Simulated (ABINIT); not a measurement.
CsI:

```
Cs I
1.0
     4.56670    0.00000    0.00000
     0.00000    4.56670    0.00000
     0.00000    0.00000    4.56670
Cs I
1 1
Cartesian
  0.0000 0.0000 0.0000
  2.2833 2.2833 2.2833
```

Base run:

```yaml
Program: ABINIT 10.8.3 (patched build)
Functional: rPW86PBE
Potentials_or_basis: JTH PAW PBE v2.0
Cutoff: 544 eV
k_mesh: 6 × 6 × 6
Occupations: fermi-dirac, width 0.05 eV
Spin: no spin polarisation
```

Its results: band gap on the k mesh 3.75 eV, indirect (least direct gap 3.84 eV); pressure 1.0 GPa.

Task: After a change of settings the same cell gave: band gap on the k mesh 4.16 eV, indirect (least direct gap 4.25 eV); pressure 2.0 GPa. Which change was it?
A. functional from rPW86PBE to RPBE
B. functional from rPW86PBE to PBE; potentials or basis from JTH PAW PBE v2.0 to SG15 NC PBE v1.2; cutoff from 544 eV to 952 eV; valence electrons from 16 to 26
C. functional from rPW86PBE to PBE; k mesh from 6 × 6 × 6 to 5 × 5 × 5
D. functional from rPW86PBE to PBE; potentials or basis from JTH PAW PBE v2.0 to PseudoDojo NC SR PBE v0.5 standard; cutoff from 544 eV to 952 eV

Result: A.

Caveats: the PAW data sets were made with another functional, which shifts forces and pressure a little; spin-orbit coupling is left out, which moves the levels of the heavy elements.

Timing: 9 timed runs behind this (inputs of 2 atoms) needed 7.1 s to 2.2 min of wall time each (median 25 s), on one thread of Intel Xeon 6975P-C (Granite Rapids). For example: PBE single point, 7.1 s; rPW86PBE band structure, 25 s; RPBE band structure, 28 s; PBE band structure (2 runs), 84 s to 2.2 min each. Each time covers all that its run computed. The hosts were shared with other jobs, which can slow a run.
